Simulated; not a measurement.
This session for a convergence test of the plane-wave cutoff of MgAu, space group Pm-3m with the program, Python API holds a mistake.

The script reads `POSCAR_mgau`:
```text
MgAu
1.0
   3.25900000    0.00000000    0.00000000
   0.00000000    3.25900000    0.00000000
   0.00000000    0.00000000    3.25900000
Mg Au
1 1
Direct
   0.50000000    0.50000000    0.50000000
   0.00000000    0.00000000    0.00000000
```

The cells in order, each with its output:

```python
import dft as az
from ase.io import read
import pandas as pd
```

```python
atoms = read('POSCAR_mgau', format='vasp')
structure = az.Crystal.from_ase(atoms)
```

```python
job = (
    structure.calculation()
    .occupations('cold', width=2.0)
    .functional('r2scan')
    .kpoints(7, 7, 7)
    .scf(max_iterations=60)
    .forces()
    .stress()
)
```

```python
rows = []
for value in [250, 350, 450, 550, 650]:
    report = job.basis(value).run(threads=1, pin='off').report
    rows.append((value, report['free_energy_ev'] / len(report['lattice']['sites']), report['n_iterations'], sum(report['stress_gpa'][i][i] for i in range(3)) / 3, max(abs(f) for row in report['forces_ev_ang'] for f in row), report['n_pw']))
```

    DeckWarning: basis.ecutwfc = 250 eV is below the records' recommended 500 eV, and the density's cutoff is lower with it unless basis.ecutrho_ratio is high enough to keep the records' density cutoff: compare with a run at a higher cutoff
    DeckWarning: basis.ecutwfc = 350 eV is below the records' recommended 500 eV, and the density's cutoff is lower with it unless basis.ecutrho_ratio is high enough to keep the records' density cutoff: compare with a run at a higher cutoff
    DeckWarning: basis.ecutwfc = 450 eV is below the records' recommended 500 eV, and the density's cutoff is lower with it unless basis.ecutrho_ratio is high enough to keep the records' density cutoff: compare with a run at a higher cutoff

```python
table = pd.DataFrame(rows, columns=['cutoff (eV)', 'F/atom (eV)', 'iterations', 'P (GPa)', 'max component (eV/A)', 'plane waves'])
table.round(5)
```

       cutoff (eV)  F/atom (eV)  iterations  P (GPa)  max component (eV/A)  plane waves
    0          250  -7544.72841           7 -1.87369                   0.0          305
    1          350  -7545.51532           7 -1.92469                   0.0          485
    2          450  -7545.52087           7 -1.99590                   0.0          739
    3          550  -7545.52265           7 -2.02078                   0.0         1021
    4          650  -7545.52322           7 -2.02364                   0.0         1309

```python
# differences from the last row
for row in rows[:-1]:
    shift = 1000 * (row[1] - rows[-1][1])
    print(f'{row[0]}: {shift:+.2f} meV/atom' + ('  (within 1 meV)' if abs(shift) < 1 else ''))
```

    250: +794.81 meV/atom
    350: +7.90 meV/atom
    450: +2.35 meV/atom
    550: +0.57 meV/atom  (within 1 meV)

The session ran to its end, but the result can't be trusted. Why?

The fault: the smearing width is far too large. The correction:

```diff
--- before
+++ after
@@
     structure.calculation()
-    .occupations('cold', width=2.0)
+    .occupations('fermi_dirac', width=150 * az.meV)
     .functional('r2scan')
```

Run as a notebook:

(earlier cells as before)

```python
job = (
    structure.calculation()
    .occupations('fermi_dirac', width=150 * az.meV)
    .functional('r2scan')
    .kpoints(7, 7, 7)
    .scf(max_iterations=60)
    .forces()
    .stress()
)
```

```python
rows = []
for value in [250, 350, 450, 550, 650]:
    report = job.basis(value).run(threads=1, pin='off').report
    rows.append((value, report['free_energy_ev'] / len(report['lattice']['sites']), report['n_iterations'], sum(report['stress_gpa'][i][i] for i in range(3)) / 3, max(abs(f) for row in report['forces_ev_ang'] for f in row), report['n_pw']))
```

    DeckWarning: basis.ecutwfc = 250 eV is below the records' recommended 500 eV, and the density's cutoff is lower with it unless basis.ecutrho_ratio is high enough to keep the records' density cutoff: compare with a run at a higher cutoff
    DeckWarning: basis.ecutwfc = 350 eV is below the records' recommended 500 eV, and the density's cutoff is lower with it unless basis.ecutrho_ratio is high enough to keep the records' density cutoff: compare with a run at a higher cutoff
    DeckWarning: basis.ecutwfc = 450 eV is below the records' recommended 500 eV, and the density's cutoff is lower with it unless basis.ecutrho_ratio is high enough to keep the records' density cutoff: compare with a run at a higher cutoff

```python
table = pd.DataFrame(rows, columns=['cutoff (eV)', 'F/atom (eV)', 'iterations', 'P (GPa)', 'max component (eV/A)', 'plane waves'])
table.round(5)
```

       cutoff (eV)  F/atom (eV)  iterations  P (GPa)  max component (eV/A)  plane waves
    0          250  -7544.78394           7  0.33616                   0.0          305
    1          350  -7545.58023           7  0.73322                   0.0          485
    2          450  -7545.58599           7  0.67045                   0.0          739
    3          550  -7545.58781           7  0.64654                   0.0         1021
    4          650  -7545.58839           7  0.64349                   0.0         1309

```python
# differences from the last row
for row in rows[:-1]:
    shift = 1000 * (row[1] - rows[-1][1])
    print(f'{row[0]}: {shift:+.2f} meV/atom' + ('  (within 1 meV)' if abs(shift) < 1 else ''))
```

    250: +804.44 meV/atom
    350: +8.15 meV/atom
    450: +2.40 meV/atom
    550: +0.58 meV/atom  (within 1 meV)

What to keep in mind:
- For a metal this k-point mesh is coarse: on a finer one energies can move by several to tens of meV an atom and pressures by half a GPa or more, differences at one mesh by less.
- A Fermi-Dirac width this large means warm electrons, whose thermal share enters the free energy.
- Forces vanish by symmetry here and test nothing.
- Pressure is positive in compression.
- Spin-orbit coupling, which matters for elements this heavy, is left out.
- The starting cell is as deposited in a crystallographic database; the results hold for this polymorph, which needn't be the stable one.
- Warnings are shown shortened and without file and line.
- Shifts are counted from the last row, which is itself no proven limit.
- It ran for 7.6 s on 1 thread of Intel(R) Xeon(R) Platinum 8488C (Sapphire Rapids) (shared host), peak memory 0.6 GiB.
